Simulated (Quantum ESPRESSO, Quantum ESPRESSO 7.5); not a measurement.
# Tuning the work function of Pb(100)

Which overlayers raise and which lower the work function of Pb(100), and does electronegativity predict it?

Calculated with Quantum ESPRESSO 7.5; plane-wave DFT, LDA, GBRV ultrasoft pseudopotentials (geometry by pw.x at PBE, GBRV ultrasoft).

The experiments to compare with:

For Pb (polycrystalline sample, no single face), “Anisotropic work function of elemental crystals” (2019, arxiv:1902.07811) quotes earlier work: work function, loosely compared (polycrystalline sample, no single face) 4.25 eV.

### Step 1. The starting structure

The cell holds 5 atoms: 5 Pb. Cell: a = 3.500 Å, b = 3.500 Å, c = 25.900 Å, α = 90.0°, β = 90.0°, γ = 90.0°. It derives from Pb. Vacuum lies along c.

As a file:

```cif
data_structure
_symmetry_space_group_name_H-M 'P 1'
_symmetry_Int_Tables_number 1
_cell_length_a 3.5002
_cell_length_b 3.5002
_cell_length_c 25.9000
_cell_angle_alpha 90.000
_cell_angle_beta 90.000
_cell_angle_gamma 90.000
_cell_volume 317.31
loop_
_atom_site_label
_atom_site_type_symbol
_atom_site_fract_x
_atom_site_fract_y
_atom_site_fract_z
_atom_site_occupancy
Pb1 Pb 0.00000 0.00000 0.30888 1
Pb2 Pb 0.50000 0.50000 0.40444 1
Pb3 Pb 0.00000 0.00000 0.50000 1
Pb4 Pb 0.50000 0.50000 0.59556 1
Pb5 Pb 0.00000 0.00000 0.69112 1
```

This is the clean slab. Each overlayer is one atom a surface cell, set on the top site and held there by symmetry.

### Step 2. Relaxation with pw.x, clean face, with nosym = False

A first try, with the settings that serve most slabs.

Contents of clean.relax.try.in:

```
&control
  prefix = 'clean.relax'
  outdir = './out'
  pseudo_dir = './pseudo'
  nstep = 40
  forc_conv_thr = 0.001
  calculation = 'relax'
/
&system
  ibrav = 0
  nat = 5
  ntyp = 1
  ecutwfc = 40
  ecutrho = 200
  occupations = 'smearing'
  smearing = 'mv'
  degauss = 0.02
/
&electrons
  conv_thr = 1e-07
  mixing_beta = 0.4
  electron_maxstep = 120
  mixing_mode = 'local-TF'
/
&ions
/
ATOMIC_SPECIES
  Pb  207.2000  pb_pbe_v1.uspp.F.UPF
CELL_PARAMETERS angstrom
  3.50017856687341 0.00000000000000 0.00000000000000
  0.00000000000000 3.50017856687341 0.00000000000000
  0.00000000000000 0.00000000000000 25.90000000000000
ATOMIC_POSITIONS crystal
  Pb  0.000000000000 0.000000000000 0.308880308880 0 0 0
  Pb  0.500000000000 0.500000000000 0.404440154440 0 0 0
  Pb  0.000000000000 0.000000000000 0.500000000000 0 0 0
  Pb  0.500000000000 0.500000000000 0.595559845560
  Pb  0.000000000000 0.000000000000 0.691119691120
K_POINTS automatic
  8 8 1 0 0 0
```

Launch:

```bash
> OMP_NUM_THREADS=1 mpirun -n 8 pw.x -nk 4 -in clean.relax.try.in > clean.relax.try.out
```

Log:

```text
Program PWSCF v.7.5 starts
[citation notice left out]

     Parallel version (MPI & OpenMP), running on       8 processor cores
     Number of MPI processes:                 8
     Threads/MPI process:                     1

     MPI processes distributed on     1 nodes
[...]
Current dimensions of program PWSCF are:
     Max number of different atomic species (ntypx) = 10
     Max number of k-points (npk) =  40000
     Max angular momentum in pseudopotentials (lmaxx) =  4
     Message from routine setup:
     using ibrav=0 with symmetry is DISCOURAGED, use correct ibrav instead

     K-points division:     npool     =       4
     R & G space division:  proc/nbgrp/npool/nimage =       2
     Subspace diagonalization in iterative solution of the eigenvalue problem:
     a serial algorithm will be used

     Parallelization info
     --------------------
     sticks:   dense  smooth     PW     G-vecs:    dense   smooth      PW
     Min         348     276     88                51046    36586    6248
     Max         349     277     89                51047    36611    6261
     Sum         697     553    177               102093    73197   12509

     Using Slab Decomposition

     bravais-lattice index     =            0
     lattice parameter (alat)  =       6.6144  a.u.
     unit-cell volume          =    2141.2963 (a.u.)^3
     number of atoms/cell      =            5
     number of atomic types    =            1
     number of electrons       =        70.00
     number of Kohn-Sham states=           42
     kinetic-energy cutoff     =      40.0000  Ry
     charge density cutoff     =     200.0000  Ry
     scf convergence threshold =      1.0E-07
     mixing beta               =       0.4000
     number of iterations used =            8  local-TF  mixing
     energy convergence thresh.=      1.0E-04
     force convergence thresh. =      1.0E-03
     Exchange-correlation= SLA  PW   PBE  PBE
                           (   1   4   3   4   0   0   0)
     nstep                     =           40

[...]
PseudoPot. # 1 for Pb read from file:
     ./pseudo/pb_pbe_v1.uspp.F.UPF
     Pseudo is Ultrasoft + core correction, Zval = 14.0
     Generated by new atomic code, or converted to UPF format
     Using radial grid of  899 points,  6 beta functions with:
                l(1) =   0
                l(2) =   0
                l(3) =   1
                l(4) =   1
                l(5) =   2
                l(6) =   2
     Q(r) pseudized with  6 coefficients,  rinner =    1.000   1.000   1.000
                                                       1.000   1.000

     atomic species   valence    mass     pseudopotential
     Pb               14.00   207.20000     Pb( 1.00)

[...]
negative rho (up, down):  7.795E-02 0.000E+00

[...]
total energy              =    -820.74024169 Ry
     estimated scf accuracy    <       0.04734043 Ry

[...]
iteration # 11     ecut=    40.00 Ry     beta= 0.40
[...]
negative rho (up, down):  8.259E-02 0.000E+00

[...]
total energy              =    -820.74436961 Ry
     estimated scf accuracy    <       0.00000011 Ry

     iteration # 12     ecut=    40.00 Ry     beta= 0.40
[...]
negative rho (up, down):  8.260E-02 0.000E+00

[...]
End of self-consistent calculation

          k = 0.0000 0.0000 0.0000 (  9155 PWs)   bands (ev):

   -13.7843 -13.6947 -13.6944 -13.6797 -13.6130 -13.6087 -13.6087 -13.6034
   -13.6000 -13.5867 -13.5085 -13.5085 -13.4922 -13.4829 -13.4746 -13.4746
   -13.4649 -13.4040 -13.3963 -13.3491 -13.3491 -13.3414 -13.3327 -13.3097
   -13.3097  -8.0825  -7.4235  -6.4681  -5.1802  -3.8879   0.7852   2.3641
     4.3232   5.7688   5.7688   6.0866   6.5458   6.5458   6.9211   6.9334
     7.6491   7.6491

[...]
the Fermi energy is     3.4584 ev

!    total energy              =    -820.74436981 Ry
     estimated scf accuracy    <       0.00000007 Ry
     smearing contrib. (-TS)   =      -0.00042213 Ry
     internal energy E=F+TS    =    -820.74394768 Ry

     The total energy is F=E-TS. E is the sum of the following terms:
     one-electron contribution =   -3364.76435527 Ry
     hartree contribution      =    1716.12992516 Ry
     xc contribution           =    -316.84605494 Ry
     ewald contribution        =    1144.73653737 Ry

     convergence has been achieved in  12 iterations

     negative rho (up, down):  8.260E-02 0.000E+00

     Forces acting on atoms (cartesian axes, Ry/au):

     atom    1 type  1   force =     0.00000000    0.00000000    0.00509818
     atom    2 type  1   force =     0.00000000    0.00000000   -0.01973398
     atom    3 type  1   force =     0.00000000    0.00000000    0.00000000
     atom    4 type  1   force =     0.00000000    0.00000000    0.01973398
     atom    5 type  1   force =     0.00000000    0.00000000   -0.00509818

     Total force =     0.020382     Total SCF correction =     0.000523

     BFGS Geometry Optimization
     Energy error            =      2.7E-04 Ry
     Gradient error          =      2.0E-02 Ry/Bohr

     number of scf cycles    =   1
     number of bfgs steps    =   0

     energy             new  =    -820.7443698105 Ry

     new trust radius        =       0.0197339820 bohr
     new conv_thr            =       0.0000001000 Ry

ATOMIC_POSITIONS (crystal)
Pb               0.0000000000        0.0000000000        0.3088803089    0   0   0
Pb               0.5000000000        0.5000000000        0.4044401544    0   0   0
Pb               0.0000000000        0.0000000000        0.5000000000    0   0   0
Pb               0.5000000000        0.5000000000        0.5959630414
Pb               0.0000000000        0.0000000000        0.6910155274

 %%%%%%%%%%%%%%%%%%%%%%%%%%%%%%%%%%%%%%%%%%%%%%%%%%%%%%%%%%%%%%%%%%%%%%%%%%%%%%
     Error in routine checkallsym (1):
     some of the original symmetry operations not satisfied
 %%%%%%%%%%%%%%%%%%%%%%%%%%%%%%%%%%%%%%%%%%%%%%%%%%%%%%%%%%%%%%%%%%%%%%%%%%%%%%

     stopping ...
[the rest left out]
```

Wall time 26 s (8 MPI ranks of Arm Neoverse V2, shared host); peak memory 0.79 GiB.

This try failed: “checkallsym (1): some of the original symmetry operations not satisfied”.

The message: “checkallsym (1): some of the original symmetry operations not satisfied”. The slab starts symmetric, and holding atoms on one side alone breaks that symmetry at the first step; without symmetry the check falls away, at the price of more k points.

### Step 3. Relaxation with pw.x, clean face

The run is repeated without symmetry.

The upper layers and the overlayer are relaxed in a plain periodic cell; the small field of the images is left in for this step. Atoms flagged 0 0 0 are held.

clean.relax.in is the input of step 2 with these lines changed:

```diff
@@ -17,2 +17,3 @@
   degauss = 0.02
+  nosym = .true.
 /
```

Launch:

```bash
> OMP_NUM_THREADS=1 mpirun -n 8 pw.x -nk 4 -in clean.relax.in > clean.relax.out
```

Log:

```text
[banner, memory and clock lines left out]
Program PWSCF v.7.5 starts
[citation notice left out]

[...]
bravais-lattice index     =            0
     lattice parameter (alat)  =       6.6144  a.u.
     unit-cell volume          =    2141.2963 (a.u.)^3
     number of atoms/cell      =            5
     number of atomic types    =            1
     number of electrons       =        70.00
     number of Kohn-Sham states=           42
     kinetic-energy cutoff     =      40.0000  Ry
     charge density cutoff     =     200.0000  Ry
     scf convergence threshold =      1.0E-07
     mixing beta               =       0.4000
     number of iterations used =            8  local-TF  mixing
     energy convergence thresh.=      1.0E-04
     force convergence thresh. =      1.0E-03
     Exchange-correlation= SLA  PW   PBE  PBE
                           (   1   4   3   4   0   0   0)
     nstep                     =           40

[...]
PseudoPot. # 1 for Pb read from file:
     ./pseudo/pb_pbe_v1.uspp.F.UPF
     Pseudo is Ultrasoft + core correction, Zval = 14.0
     Generated by new atomic code, or converted to UPF format
     Using radial grid of  899 points,  6 beta functions with:
                l(1) =   0
                l(2) =   0
                l(3) =   1
                l(4) =   1
                l(5) =   2
                l(6) =   2
     Q(r) pseudized with  6 coefficients,  rinner =    1.000   1.000   1.000
                                                       1.000   1.000

     atomic species   valence    mass     pseudopotential
     Pb               14.00   207.20000     Pb( 1.00)

     No symmetry found

[...]
number of k points=    34  Marzari-Vanderbilt smearing, width (Ry)=  0.0200
[...]
Dense  grid:   102093 G-vectors     FFT dimensions: (  30,  30, 225)

     Smooth grid:    73197 G-vectors     FFT dimensions: (  27,  27, 200)

     Check: negative core charge=   -0.000007

     Initial potential from superposition of free atoms

     starting charge      69.9882, renormalised to      70.0000

     negative rho (up, down):  8.049E-02 0.000E+00
     Starting wfcs are   45 randomized atomic wfcs

     per-process dynamical memory:    58.8 Mb

     Self-consistent Calculation

     iteration #  1     ecut=    40.00 Ry     beta= 0.40
     Davidson diagonalization with overlap
     ethr =  1.00E-02,  avg # of iterations =  2.6

     Threshold (ethr) on eigenvalues was too large:
     Diagonalizing with lowered threshold

     Davidson diagonalization with overlap
     ethr =  9.16E-05,  avg # of iterations =  4.4

     negative rho (up, down):  7.911E-02 0.000E+00

     total energy              =    -820.75058255 Ry
     estimated scf accuracy    <       0.07573050 Ry

     iteration #  2     ecut=    40.00 Ry     beta= 0.40
[...]
negative rho (up, down):  7.794E-02 0.000E+00

[...]
total energy              =    -820.74025368 Ry
     estimated scf accuracy    <       0.04729048 Ry

     iteration #  3     ecut=    40.00 Ry     beta= 0.40
[...]
negative rho (up, down):  7.905E-02 0.000E+00

[...]
total energy              =    -820.74433775 Ry
     estimated scf accuracy    <       0.00290514 Ry

     iteration #  4     ecut=    40.00 Ry     beta= 0.40
[...]
negative rho (up, down):  7.968E-02 0.000E+00

[...]
total energy              =    -820.74405921 Ry
     estimated scf accuracy    <       0.00280594 Ry

     iteration #  5     ecut=    40.00 Ry     beta= 0.40
[...]
negative rho (up, down):  7.850E-02 0.000E+00

[...]
total energy              =    -820.74411403 Ry
     estimated scf accuracy    <       0.00117596 Ry

     iteration #  6     ecut=    40.00 Ry     beta= 0.40
[...]
negative rho (up, down):  7.946E-02 0.000E+00

[...]
total energy              =    -820.74401936 Ry
     estimated scf accuracy    <       0.00055754 Ry

[...]
iteration #  9     ecut=    40.00 Ry     beta= 0.40
[...]
negative rho (up, down):  8.288E-02 0.000E+00

[...]
total energy              =    -820.74436394 Ry
     estimated scf accuracy    <       0.00000432 Ry

     iteration # 10     ecut=    40.00 Ry     beta= 0.40
[...]
negative rho (up, down):  8.254E-02 0.000E+00

[...]
total energy              =    -820.74436860 Ry
     estimated scf accuracy    <       0.00000308 Ry

     iteration # 11     ecut=    40.00 Ry     beta= 0.40
[...]
negative rho (up, down):  8.259E-02 0.000E+00

[...]
total energy              =    -820.74436959 Ry
     estimated scf accuracy    <       0.00000011 Ry

     iteration # 12     ecut=    40.00 Ry     beta= 0.40
[...]
negative rho (up, down):  8.260E-02 0.000E+00

[...]
End of self-consistent calculation

          k = 0.0000 0.0000 0.0000 (  9155 PWs)   bands (ev):

   -13.7843 -13.6947 -13.6944 -13.6797 -13.6130 -13.6087 -13.6087 -13.6033
   -13.6000 -13.5867 -13.5084 -13.5084 -13.4922 -13.4829 -13.4745 -13.4745
   -13.4649 -13.4040 -13.3963 -13.3490 -13.3490 -13.3414 -13.3327 -13.3097
   -13.3097  -8.0825  -7.4235  -6.4681  -5.1802  -3.8879   0.7852   2.3641
     4.3232   5.7688   5.7688   6.0866   6.5458   6.5458   6.9212   6.9334
     7.6491   7.6491

          k = 0.0000 0.1250 0.0000 (  9175 PWs)   bands (ev):

   -13.7586 -13.6762 -13.6704 -13.6573 -13.6231 -13.6027 -13.5909 -13.5835
   -13.5827 -13.5749 -13.5292 -13.5128 -13.4950 -13.4845 -13.4799 -13.4605
   -13.4559 -13.4198 -13.4093 -13.3679 -13.3501 -13.3486 -13.3346 -13.3328
   -13.3106  -7.8823  -7.2268  -6.2844  -5.0296  -3.8091   0.9914   2.3054
     3.7035   4.4782   5.0831   5.7264   5.9998   6.5340   6.7025   6.7582
     7.4759   7.4887

[...]
the Fermi energy is     3.4584 ev

!    total energy              =    -820.74436980 Ry
     estimated scf accuracy    <       0.00000008 Ry
     smearing contrib. (-TS)   =      -0.00042210 Ry
     internal energy E=F+TS    =    -820.74394770 Ry

     The total energy is F=E-TS. E is the sum of the following terms:
     one-electron contribution =   -3364.76488706 Ry
     hartree contribution      =    1716.13042839 Ry
     xc contribution           =    -316.84602641 Ry
     ewald contribution        =    1144.73653737 Ry

     convergence has been achieved in  12 iterations

     negative rho (up, down):  8.260E-02 0.000E+00

     Forces acting on atoms (cartesian axes, Ry/au):

     atom    1 type  1   force =    -0.00000258    0.00000519    0.00514845
     atom    2 type  1   force =     0.00000143   -0.00000087   -0.01972575
     atom    3 type  1   force =    -0.00000883   -0.00000196   -0.00000945
     atom    4 type  1   force =    -0.00000116    0.00000748    0.01974172
     atom    5 type  1   force =     0.00001114   -0.00000984   -0.00515497

     Total force =     0.020404     Total SCF correction =     0.000482

     BFGS Geometry Optimization
     Energy error            =      2.7E-04 Ry
     Gradient error          =      2.0E-02 Ry/Bohr

     number of scf cycles    =   1
     number of bfgs steps    =   0

     energy             new  =    -820.7443698037 Ry

     new trust radius        =       0.0197417245 bohr
     new conv_thr            =       0.0000001000 Ry

ATOMIC_POSITIONS (crystal)
Pb               0.0000000000        0.0000000000        0.3088803089    0   0   0
Pb               0.5000000000        0.5000000000        0.4044401544    0   0   0
Pb               0.0000000000        0.0000000000        0.5000000000    0   0   0
Pb               0.4999998244        0.5000011303        0.5959631996
Pb               0.0000016837       -0.0000014869        0.6910143670

[...]
NEW-OLD atomic charge density approx. for the potential

     Check: negative core charge=   -0.000007

     negative rho (up, down):  8.263E-02 0.000E+00

     per-process dynamical memory:    64.3 Mb

[...]
!    total energy              =    -820.74476819 Ry
[...]
Total force =     0.019361     Total SCF correction =     0.001347
[...]
number of bfgs steps    =   1
[...]
energy             new  =    -820.7447681903 Ry
[...]
WARNING: bfgs curvature condition failed, Theta= 0.843
     new trust radius        =       0.0217158969 bohr
[...]
!    total energy              =    -820.74516874 Ry
[...]
Total force =     0.017012     Total SCF correction =     0.000082
[...]
number of bfgs steps    =   2
[...]
energy             new  =    -820.7451687381 Ry
[...]
new trust radius        =       0.0325738454 bohr
[...]
!    total energy              =    -820.74569155 Ry
[...]
Total force =     0.014430     Total SCF correction =     0.000079
[...]
number of bfgs steps    =   3
[...]
energy             new  =    -820.7456915487 Ry
[...]
new trust radius        =       0.0488607681 bohr
[...]
!    total energy              =    -820.74770645 Ry
[...]
Total force =     0.005952     Total SCF correction =     0.000197
[...]
number of bfgs steps    =  11
[...]
energy             new  =    -820.7477064547 Ry
[...]
new trust radius        =       0.0617077661 bohr
[...]
Self-consistent Calculation

     iteration #  1     ecut=    40.00 Ry     beta= 0.40
     Davidson diagonalization with overlap
     ethr =  1.00E-06,  avg # of iterations = 10.4

     Threshold (ethr) on eigenvalues was too large:
     Diagonalizing with lowered threshold

     Davidson diagonalization with overlap
     ethr =  6.65E-08,  avg # of iterations =  2.5

     negative rho (up, down):  8.143E-02 0.000E+00

     total energy              =    -820.74800947 Ry
     estimated scf accuracy    <       0.00005476 Ry

[...]
iteration #  7     ecut=    40.00 Ry     beta= 0.40
[...]
negative rho (up, down):  8.148E-02 0.000E+00

[...]
End of self-consistent calculation

          k = 0.0000 0.0000 0.0000 (  9155 PWs)   bands (ev):

   -13.7566 -13.7249 -13.6885 -13.6710 -13.6284 -13.6131 -13.6019 -13.6008
   -13.5846 -13.5846 -13.5348 -13.5348 -13.4867 -13.4867 -13.4733 -13.4633
   -13.4628 -13.4370 -13.4053 -13.3417 -13.3408 -13.3408 -13.3323 -13.3111
   -13.3111  -7.9920  -7.5485  -6.4747  -5.0571  -3.9606   0.7846   2.3294
     4.2948   5.8664   5.8664   6.0749   6.4221   6.4221   6.9172   6.9334
     7.6403   7.6403

          k = 0.0000 0.1250 0.0000 (  9175 PWs)   bands (ev):

   -13.7307 -13.7009 -13.6665 -13.6519 -13.6133 -13.6017 -13.5930 -13.5864
   -13.5780 -13.5776 -13.5380 -13.5361 -13.5048 -13.4988 -13.4673 -13.4577
   -13.4526 -13.4521 -13.4194 -13
```

Elapsed: 9.2 min, on 8 MPI ranks; peak memory 1.1 GiB; 74 min of CPU time.

Relaxation path:

```tsv
step	energy less that of the first step (eV)	largest force (eV/Å)
1	0.0000	0.5076
2	-0.0054	0.4824
3	-0.0109	0.4288
4	-0.0180	0.3676
5	-0.0264	0.2745
6	-0.0341	0.1341
7	-0.0365	0.1727
8	-0.0372	0.1793
9	-0.0382	0.1810
10	-0.0398	0.1786
11	-0.0422	0.1675
12	-0.0454	0.1516
13	-0.0495	0.1275
14	-0.0542	0.0867
15	-0.0577	0.0224
16	-0.0580	0.0024
```

The atoms that moved most (Å):

```tsv
atom	dx	dy	dz	length
Pb4	0.000	0.000	0.307	0.307
Pb5	0.000	0.000	0.219	0.219
```

The relaxation lowers the energy by 12 meV an atom. On the free atoms the largest force ends at 0.002 eV/Å.

Read from the output:

```
free energy  : -11166.8540 eV
Fermi energy : 3.436 eV
```

(Continued in part 2 of 10.)

[Logs are printed without paths, hosts, clocks, repeated set-up lines and the standing remarks that a program may print on its own settings, such as how far it seeks lower states.]

[Hosts, paths, dates, database ids (printed as entryN), source tags and the programs' standing remarks are cut or masked in the printed files.]

[Maps of the electrostatic potential energy from the unnamed code leave out the sawtooth potential of an applied field or a dipole correction, so their vacuum need not be flat; planar profiles and work functions include it.]
